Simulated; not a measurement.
# SnTePbSe: single points about a listed cell

A set of self-consistent runs on SnTePbSe under moves of single atoms, distortions that keep the symmetry, to map its energy surface near the listed cell.

Computed with an electronic-structure code (DFT PBEsol, scalar-relativistic, plane waves, PAW, unless a step's input says otherwise).

## (1) The starting structure

Symmetry: P4/mmm, No. 123, tetragonal system. Conventional cell: a = 4.490 Å, b = 4.490 Å, c = 6.335 Å, α = 90.00°, β = 90.00°, γ = 90.00°. Around Sn (site symmetry 4/mmm) lie 2 Te at 3.17 Å and 4 Se at 3.17 Å. Te (site symmetry 4/mmm) has 2 Sn at 3.17 Å and 4 Pb at 3.17 Å as nearest neighbours. Around Pb (site symmetry 4/mmm) lie 2 Se at 3.17 Å and 4 Te at 3.17 Å. Se (site symmetry 4/mmm) has 2 Pb at 3.17 Å and 4 Sn at 3.17 Å as nearest neighbours.

Structure file:

```
Sn Te Pb Se
1.0
     4.48966    0.00000    0.00000
     0.00000    4.48966    0.00000
     0.00000    0.00000    6.33467
Sn Te Pb Se
1 1 1 1
Direct
  0.50000 0.50000 0.50000
  0.50000 0.50000 0.00000
  0.00000 0.00000 0.00000
  0.00000 0.00000 0.50000
```

The structure comes from the Materials Project (structure only).

## (2) A change within the space group

Against the listed cell: strain xx, yy, zz, yz, xz, xy = -7.0, -7.0, +2.0, +0.0, +0.0, +0.0 %.

The input, input.yaml:

```yaml
crystal:
  lattice:
    - [4.1759262797, 0.0, 0.0]
    - [0.0, 4.1759262797, 0.0]
    - [0.0, 0.0, 6.4621184598]
  atoms:
    - { symbol: Sn, position: [0.5, 0.5, 0.5] }
    - { symbol: Te, position: [0.5, 0.5, 0.0] }
    - { symbol: Pb, position: [0.0, 0.0, 0.0] }
    - { symbol: Se, position: [0.0, 0.0, 0.5] }
basis:
  ecutwfc: 420
kpoints:
  mp_grid: { grid: [10, 10, 8] }
hamiltonian:
  xc: pbesol
scf:
  occupations: { method: gaussian, width: 0.1 }
output:
  forces: true
  stress: true
  eigenvalues: true
```

Launch:

```
$ dft run input.yaml --threads 1 --pin off --max-ram 1331MiB --backend cpu --events-out ev --progress --plain --runs-dir out
```

The log of the run, shortened:

```text
Warning: RAYON_NUM_THREADS=1 ignored (pool sized by the plan → 1); use --threads N
[...]
Pseudopotentials: kind: paw
Pseudopotential: Sn, paw, valence charge 14, recommended cutoff 420 eV (normal), Sn.paw
Pseudopotential: Te, paw, valence charge 16, recommended cutoff 420 eV (normal), Te.paw
Pseudopotential: Pb, paw, valence charge 14, recommended cutoff 420 eV (normal), Pb.paw
Pseudopotential: Se, paw, valence charge 16, recommended cutoff 420 eV (normal), Se.paw
Functional definition: PBEsol
[...]
Crystal: 4 atoms, lattice volume = 112.689 Å³
Basis set: ecut = 420 eV, 2165 PW (Γ), exchange–correlation on 60×60×90 points (8 copies of the dense FFT grid, shifted against one another)
Bands: 36, of which v1, the nominal top of the filled ones, is band 30 counted from 1 (29 counted from 0)
Symmetry: 16 space group operations
Space group: P4/mmm (ITA 123), of the structure as read, at distance tolerance 4.8e-5 Å
k-points: 105 of 800
[...]
SCF iter   1: F=—  HF=-30031.455940 eV  |F-HF|=—  |Δ(HF+E_count)|=         —  Δρ=2.31e-3  dr2=7.23e-3  ethr=1.77e-3  ⟨swp⟩=7.3  Hψ=16393  notcnv=0
[...]
SCF iter   8: F=-30031.450909 eV  HF=-30031.450909 eV  |F-HF|=5.65e-8  |Δ(HF+E_count)|=   6.65e-8  Δρ=4.32e-6  dr2=7.44e-8  ethr=1.67e-10  ⟨swp⟩=8.1  Hψ=18179  notcnv=0
[...]
SCF converged after 8 iterations
Free energy (F): -30031.450909 eV
[...]
E sigma→0 (E₀):  -30031.449833 eV
Entropy (-TS):   -0.002152 eV (-0.538 meV/atom)
Fermi energy:    10.252066 eV
[...]
--- Forces (eV/Å), atoms counted from 1 ---
  atom   1  Sn     0.00000000     0.00000000     0.00000000
  atom   2  Te     0.00000000     0.00000000     0.00000000
  atom   3  Pb     0.00000000     0.00000000     0.00000000
  atom   4  Se     0.00000000    -0.00000000     0.00000000
[...]
--- Stress (GPa, compression-positive) ---
        9.442951       0.000000       0.000000
        0.000000       9.442951       0.000000
        0.000000       0.000000      -3.897388
  P = ⅓ Tr σ = 4.9962 GPa (49.962 kbar)
--- Band table (eV; the first three rows and the last of 105) ---
[...]
```

Run time: 10 s. Hardware: 1 thread of an x86-64 CPU, shared host; peak memory 0.68 GiB.

## (3) The same system, input altered

input.yaml, as its differences from that of step 2:

```diff
@@ -17,6 +17,7 @@
 scf:
-  occupations: { method: gaussian, width: 0.1 }
+  occupations: { method: fixed }
+  max_iter: 100
 output:
   forces: true
+  eigenvalues: true
   stress: true
-  eigenvalues: true
```

Launch:

```
$ dft run input.yaml --threads 1 --pin off --max-ram 1331MiB --backend cpu --events-out ev --progress --plain --runs-dir out
```

The log of the run, shortened:

```text
Warning: RAYON_NUM_THREADS=1 ignored (pool sized by the plan → 1); use --threads N
[...]
[... 6 set-up lines as earlier in the session ...]
[...]
Crystal: 4 atoms, lattice volume = 112.689 Å³
Basis set: ecut = 420 eV, 2165 PW (Γ), exchange–correlation on 60×60×90 points (8 copies of the dense FFT grid, shifted against one another)
Bands: 36, of which v1, the nominal top of the filled ones, is band 30 counted from 1 (29 counted from 0)
[... 2 set-up lines as earlier in the session ...]
k-points: 105 of 800
[...]
SCF iter   1: F=—  HF=-30031.451404 eV  |F-HF|=—  |Δ(HF+E_count)|=         —  Δρ=2.33e-3  dr2=7.21e-3  ethr=1.77e-3  ⟨swp⟩=5.1  Hψ=13227  notcnv=0  defer=385
[...]
SCF iter   7: F=-30031.446356 eV  HF=-30031.446356 eV  |F-HF|=1.46e-9  |Δ(HF+E_count)|=   4.49e-8  Δρ=2.73e-6  dr2=1.14e-8  ethr=1.67e-10  ⟨swp⟩=11.5  Hψ=20258  notcnv=0
[...]
SCF converged after 7 iterations
Free energy (F): -30031.446356 eV
[...]
E sigma→0 (E₀):  -30031.446356 eV
Fermi energy:    10.307909 eV
[...]
--- Forces (eV/Å), atoms counted from 1 ---
  atom   1  Sn     0.00000000    -0.00000000     0.00000000
  atom   2  Te     0.00000000     0.00000000     0.00000000
  atom   3  Pb     0.00000000     0.00000000     0.00000000
  atom   4  Se     0.00000000     0.00000000     0.00000000
[...]
--- Stress (GPa, compression-positive) ---
        9.599708       0.000000       0.000000
        0.000000       9.599708       0.000000
        0.000000       0.000000      -3.919419
  P = ⅓ Tr σ = 5.0933 GPa (50.933 kbar)
--- Band table (eV; the first three rows and the last of 105) ---
[...]
```

It took 11 s on 1 thread of an x86-64 CPU, shared host; peak memory 0.66 GiB.

## (4) A look at that input

The program finished normally, with warnings (band overlap at count, metallic iterate). Convergence says nothing about whether the input makes sense.

The suspect setting: scf.occupations.method is fixed; scf.occupations.width is missing. What could go wrong: fixed occupations where they can't hold. No harm here: the energy lies within 1 meV an atom of the sound run's.

The way back: set scf.occupations.method to gaussian and scf.occupations.width to 0.1.

```csv
run,ending,energy change,pressure (GPa),gap (eV),force (eV/Å),cycles,time
step 2,converged,0,5.0,0.00,0.00,8,10 s
altered,converged,+0.9 meV/atom (σ→0),5.1,0.00,0.00,7,11 s
```

Changing the smearing moves the energy by +0.9 meV/atom (σ→0 values). Cost: 7 SCF cycles against 8.

## (5) A change within the space group

The change: strain xx, yy, zz, yz, xz, xy = +6.1, +6.1, -2.9, +0.0, +0.0, +0.0 %.

input.yaml, as its differences from that of step 2:

```diff
@@ -2,5 +2,5 @@
   lattice:
-    - [4.1759262797, 0.0, 0.0]
-    - [0.0, 4.1759262797, 0.0]
-    - [0.0, 0.0, 6.4621184598]
+    - [4.7619621216, 0.0, 0.0]
+    - [0.0, 4.7619621216, 0.0]
+    - [0.0, 0.0, 6.1487425823]
   atoms:
@@ -22 +22,2 @@
   eigenvalues: true
+  populations: true
```

Launch:

```
$ dft run input.yaml --threads 1 --pin off --max-ram 1331MiB --backend cpu --events-out ev --progress --plain --runs-dir out
```

The log of the run, shortened:

```text
Warning: RAYON_NUM_THREADS=1 ignored (pool sized by the plan → 1); use --threads N
[...]
[... 6 set-up lines as earlier in the session ...]
[...]
Crystal: 4 atoms, lattice volume = 139.431 Å³
Basis set: ecut = 420 eV, 2669 PW (Γ), exchange–correlation on 64×64×90 points (8 copies of the dense FFT grid, shifted against one another)
Bands: 36, of which v1, the nominal top of the filled ones, is band 30 counted from 1 (29 counted from 0)
[... 1 set-up line as earlier in the session ...]
[...]
SCF converged after 9 iterations
Free energy (F): -30031.345736 eV
[...]
E sigma→0 (E₀):  -30031.345220 eV
Entropy (-TS):   -0.001033 eV (-0.258 meV/atom)
Fermi energy:    7.210855 eV
[...]
--- Forces (eV/Å), atoms counted from 1 ---
  atom   1  Sn     0.00000000    -0.00000000     0.00000000
  atom   2  Te     0.00000000     0.00000000     0.00000000
  atom   3  Pb    -0.00000000     0.00000000     0.00000000
  atom   4  Se    -0.00000000    -0.00000000     0.00000000
[...]
--- Stress (GPa, compression-positive) ---
       -6.575521       0.000000       0.000000
        0.000000      -6.575521       0.000000
        0.000000       0.000000      -0.243649
  P = ⅓ Tr σ = -4.4649 GPa (-44.649 kbar)
--- Band table (eV; the first three rows and the last of 105) ---
[...]
--- Löwdin populations: 4 sites ---
  site symbol       q [e]
     0     Sn     13.6702
     1     Te     16.1531
     2     Pb     13.6590
     3     Se     16.4171
  spilling = 0.001676 (of n_electrons = 60.000000)
```

Wall time 15 s (1 thread of an x86-64 CPU, shared host); peak memory 0.72 GiB.

Per atom:

```csv
atom,Löwdin electrons
Sn1,13.67
Te2,16.15
Pb3,13.66
Se4,16.42
```

## (6) A run with other settings

input.yaml, as its differences from that of step 5:

```diff
@@ -12,2 +12,3 @@
   ecutwfc: 420
+  xc_grid: 2
 kpoints:
@@ -18,6 +19,6 @@
   occupations: { method: gaussian, width: 0.1 }
+  convergence: { dr2_threshold: 0.0001 }
 output:
   forces: true
+  eigenvalues: true
   stress: true
-  eigenvalues: true
-  populations: true
```

Launch:

```
$ dft run input.yaml --threads 1 --pin off --max-ram 1331MiB --backend cpu --events-out ev --progress --plain --runs-dir out
```

The log of the run, shortened:

```text
Warning: scf.convergence.dr2_threshold = 1e-4 eV is looser than this run's default, which is 1e-7 eV or tighter. The error in the forces grows as the threshold's square root, so leave the key out unless less accurate forces are enough
Warning: output.stress: scf.convergence.dr2_threshold = 1e-4 eV is looser than the 4e-10 eV advised for a printed stress (1e-10 eV for each atom of the cell: 4). What an SCF threshold leaves in a stress goes as its square root, and in the free energy as the threshold itself, and one [...]
Warning: RAYON_NUM_THREADS=1 ignored (pool sized by the plan → 1); use --threads N
[...]
[... 6 set-up lines as earlier in the session ...]
[...]
Crystal: 4 atoms, lattice volume = 139.431 Å³
Basis set: ecut = 420 eV, 2669 PW (Γ), exchange–correlation on 64×64×90 points (8 copies of the dense FFT grid, shifted against one another)
Bands: 36, of which v1, the nominal top of the filled ones, is band 30 counted from 1 (29 counted from 0)
[... 1 set-up line as earlier in the session ...]
Space group: P4/mmm (ITA 123), of the structure as read, at distance tolerance 5.2e-5 Å
k-points: 105 of 800
[...]
SCF iter   1: F=—  HF=-30031.358776 eV  |F-HF|=—  |Δ(HF+E_count)|=         —  Δρ=3.21e-3  dr2=3.75e-2  ethr=1.77e-3  ⟨swp⟩=7.5  Hψ=15930  notcnv=0
[...]
SCF iter   6: F=-30031.345733 eV  HF=-30031.345738 eV  |F-HF|=4.36e-6  |Δ(HF+E_count)|=   4.82e-6  Δρ=3.70e-5  dr2=6.77e-6  ethr=8.81e-8  ⟨swp⟩=7.9  Hψ=17638  notcnv=0
[...]
SCF converged after 6 iterations
Free energy (F): -30031.345733 eV
[...]
E sigma→0 (E₀):  -30031.345217 eV
Entropy (-TS):   -0.001032 eV (-0.258 meV/atom)
Fermi energy:    7.211251 eV
[...]
--- Forces (eV/Å), atoms counted from 1 ---
  atom   1  Sn     0.00000000    -0.00000000     0.00000000
  atom   2  Te     0.00000000    -0.00000000     0.00000000
  atom   3  Pb    -0.00000000     0.00000000     0.00000000
  atom   4  Se    -0.00000000    -0.00000000     0.00000000
[...]
--- Stress (GPa, compression-positive) ---
       -6.576007       0.000000       0.000000
        0.000000      -6.576007       0.000000
        0.000000       0.000000      -0.241926
  P = ⅓ Tr σ = -4.4646 GPa (-44.646 kbar)
--- Band table (eV; the first three rows and the last of 105) ---
[...]
```

Wall time 11 s (1 thread of an x86-64 CPU, shared host); peak memory 0.73 GiB.

## (7) Checking the result

The run converged and reported no error, with warnings (force scf threshold loose, stress scf threshold loose). Its log warns: «scf.convergence.dr2_threshold = 1e-4 eV is looser than this run's default, which is 1e-7 eV or tighter. The error in the forces grows as the threshold's square root ...»

The suspect setting: scf.convergence.dr2_threshold is 0.0001. The threshold is looser than the default, so the loop may stop short of self-consistency.

The way back: delete scf.convergence.dr2_threshold (the default then holds).

```csv
run,ending,energy change,pressure (GPa),gap (eV),force (eV/Å),cycles,time
step 5,converged,0,-4.5,0.04,0.00,9,15 s
altered,converged,0.0 meV/atom,-4.5,0.04,0.00,6,11 s
```

The changed convergence setting doesn't alter the result here (within 0.5 meV/atom). Cost: 6 SCF cycles against 9.

## (8) One atom moved

Against the listed cell: atom 1 (Sn) moved by 0.09 Å.

The input, input.yaml:

```yaml
crystal:
  lattice:
    - [4.489664, 0.0, 0.0]
    - [0.0, 4.489664, 0.0]
    - [0.0, 0.0, 6.334665]
  atoms:
    - { symbol: Sn, position: [0.4891840458, 0.503240777, 0.5117401631] }
    - { symbol: Te, position: [0.5, 0.5, 0.0] }
    - { symbol: Pb, position: [0.0, 0.0, 0.0] }
    - { symbol: Se, position: [0.0, 0.0, 0.5] }
basis:
  ecutwfc: 420
kpoints:
  mp_grid: { grid: [8, 8, 6] }
hamiltonian:
  xc: pbesol
scf:
  occupations: { method: gaussian, width: 0.1 }
output:
  forces: true
  stress: true
  eigenvalues: true
```

Launch:

```
$ dft run input.yaml --threads 1 --pin off --max-ram 1331MiB --backend cpu --events-out ev --progress --plain --runs-dir out
```

The log of the run, shortened:

```text
Warning: RAYON_NUM_THREADS=1 ignored (pool sized by the plan → 1); use --threads N
[...]
[... 6 set-up lines as earlier in the session ...]
[...]
Crystal: 4 atoms, lattice volume = 127.688 Å³
Basis set: ecut = 420 eV, 2477 PW (Γ), exchange–correlation on 64×64×90 points (8 copies of the dense FFT grid, shifted against one another)
Bands: 36, of which v1, the nominal top of the filled ones, is band 30 counted from 1 (29 counted from 0)
Symmetry: 1 space group operations
Space group: P1 (ITA 1), of the structure as read, at distance tolerance 5.0e-5 Å
[...]
SCF iter   1: F=—  HF=-30031.796763 eV  |F-HF|=—  |Δ(HF+E_count)|=         —  Δρ=2.62e-3  dr2=1.87e-2  ethr=1.77e-3  ⟨swp⟩=7.9  Hψ=30415  notcnv=0
[...]
SCF iter   7: F=-30031.788189 eV  HF=-30031.788189 eV  |F-HF|=7.73e-9  |Δ(HF+E_count)|=   5.35e-8  Δρ=2.47e-6  dr2=9.97e-9  ethr=1.67e-10  ⟨swp⟩=4.4  Hψ=25336  notcnv=0
[...]
SCF converged after 7 iterations
Free energy (F): -30031.788189 eV
[...]
E sigma→0 (E₀):  -30031.788178 eV
Entropy (-TS):   -0.000023 eV (-0.006 meV/atom)
Fermi energy:    8.277694 eV
[...]
--- Forces (eV/Å), atoms counted from 1 ---
  atom   1  Sn    -0.06050138     0.01813348    -0.06998890
  atom   2  Te     0.00470287    -0.00142975     0.00615592
  atom   3  Pb    -0.01173063     0.00353487     0.02721833
  atom   4  Se     0.06752957    -0.02023881     0.03661492
[...]
--- Stress (GPa, compression-positive) ---
       -2.441499      -0.004091      -0.024572
       -0.004091      -2.461946       0.007389
       -0.024572       0.007389      -2.696663
  P = ⅓ Tr σ = -2.5334 GPa (-25.334 kbar)
--- Band table (eV; the first three rows and the last of 196) ---
[...]
```

Run time: 33 s. Hardware: 1 thread of an x86-64 CPU, shared host; peak memory 0.92 GiB.

Sizes of the forces (eV/Å): Sn1 0.09, Te2 0.01, Pb3 0.03, Se4 0.08.

## (9) One atom moved

The change: atom 4 (Se) moved by 0.23 Å.

input.yaml, as its differences from that of step 8:

```diff
@@ -6,6 +6,6 @@
   atoms:
-    - { symbol: Sn, position: [0.4891840458, 0.503240777, 0.5117401631] }
+    - { symbol: Sn, position: [0.5, 0.5, 0.5] }
     - { symbol: Te, position: [0.5, 0.5, 0.0] }
     - { symbol: Pb, position: [0.0, 0.0, 0.0] }
-    - { symbol: Se, position: [0.0, 0.0, 0.5] }
+    - { symbol: Se, position: [0.0, 0.0, 0.5355188475] }
 basis:
```

Launch:

```
$ dft run input.yaml --threads 1 --pin off --max-ram 1331MiB --backend cpu --events-out ev --progress --plain --runs-dir out
```

The log of the run, shortened:

```text
Warning: RAYON_NUM_THREADS=1 ignored (pool sized by the plan → 1); use --threads N
[...]
[... 6 set-up lines as earlier in the session ...]
[...]
Crystal: 4 atoms, lattice volume = 127.688 Å³
Basis set: ecut = 420 eV, 2477 PW (Γ), exchange–correlation on 64×64×90 points (8 copies of the dense FFT grid, shifted against one another)
Bands: 36, of which v1, the nominal top of the filled ones, is band 30 counted from 1 (29 counted from 0)
Symmetry: 8 space group operations
[...]
SCF iter   1: F=—  HF=-30031.769623 eV  |F-HF|=—  |Δ(HF+E_count)|=         —  Δρ=2.76e-3  dr2=2.19e-2  ethr=1.77e-3  ⟨swp⟩=7.7  Hψ=9247  notcnv=0
[...]
SCF iter   7: F=-30031.760217 eV  HF=-30031.760217 eV  |F-HF|=1.02e-8  |Δ(HF+E_count)|=   5.91e-8  Δρ=2.78e-6  dr2=1.27e-8  ethr=1.67e-10  ⟨swp⟩=8.0  Hψ=9392  notcnv=0
[...]
SCF converged after 7 iterations
Free energy (F): -30031.760217 eV
[...]
E sigma→0 (E₀):  -30031.760042 eV
Entropy (-TS):   -0.000351 eV (-0.088 meV/atom)
Fermi energy:    8.161124 eV
[...]
--- Forces (eV/Å), atoms counted from 1 ---
  atom   1  Sn    -0.00000000     0.00000000     0.11159688
  atom   2  Te     0.00000000     0.00000000     0.19558601
  atom   3  Pb    -0.00000000     0.00000000    -0.00572436
  atom   4  Se     0.00000000     0.00000000    -0.30144361
[...]
--- Stress (GPa, compression-positive) ---
       -2.370530       0.000000       0.000000
        0.000000      -2.370530       0.000000
        0.000000       0.000000      -2.034934
  P = ⅓ Tr σ = -2.2587 GPa (-22.587 kbar)
--- Band table (eV; the first three rows and the last of 60) ---
[...]
```

It took 9.3 s on 1 thread of an x86-64 CPU, shared host; peak memory 0.58 GiB.

## (10) A run with other settings

input.yaml, as its differences from that of step 9:

```diff
@@ -12,2 +12,3 @@
   ecutwfc: 420
+  ecutrho_ratio: 0
 kpoints:
@@ -18,5 +19,6 @@
   occupations: { method: gaussian, width: 0.1 }
+  max_iter: 100
 output:
   forces: true
+  eigenvalues: true
   stress: true
-  eigenvalues: true
```

Launch:

```
$ dft run input.yaml --threads 1 --pin off --max-ram 1331MiB --backend cpu --events-out ev --progress --plain --runs-dir out
```

The log of the run:

```text
Error: invalid value for `basis.ecutrho_ratio`: must be in [1, 1024]; got 0
```

Wall time 0.24 s (1 thread, shared host); peak memory 0.11 GiB.

## (11) Why it ended so

The program refused the input before any cycle. The line that matters: «invalid value for `basis.ecutrho_ratio`: must be in [1, 1024]; got 0»

The suspect setting: basis.ecutrho_ratio is 0. The program checks this value's range before starting, and it fails the check.

Fix: delete basis.ecutrho_ratio (the default then holds).

## (12) Results

| step | case | energy (meV/atom) | pressure (GPa) | largest force (eV/Å) | gap on the mesh (eV) |
| --- | --- | --- | --- | --- | --- |
| 2 | a change within the space group | +0.0 | 5.0 | 0.00 | 0.00 |
| 5 | a change within the space group | +26.2 | -4.5 | 0.00 | 0.04 |
| 8 | one atom moved | -84.6* | -2.5 | 0.09 | 0.37 |
| 9 | one atom moved | -77.6* | -2.3 | 0.30 | 0.17 |

Energies are counted from step 2, with the smearing taken to zero; a star marks another k mesh, which can shift energies by itself, so starred rows don't rank against the others. A gap of 0.00 means none on the mesh at this level.

What this shows: Among the distorted cells of the listed formula and level the largest force, 0.30 eV/Å, acts on Se4 in step 9. The pressure is 5.0 GPa in the smallest cell and -4.5 GPa in the largest; between them shape and moved atoms count too. Among the distorted cells of the listed formula and level the gap runs from none (metal) to 0.37 eV. These runs have no spin-orbit coupling; with Pb, Te it would split and shift bands.
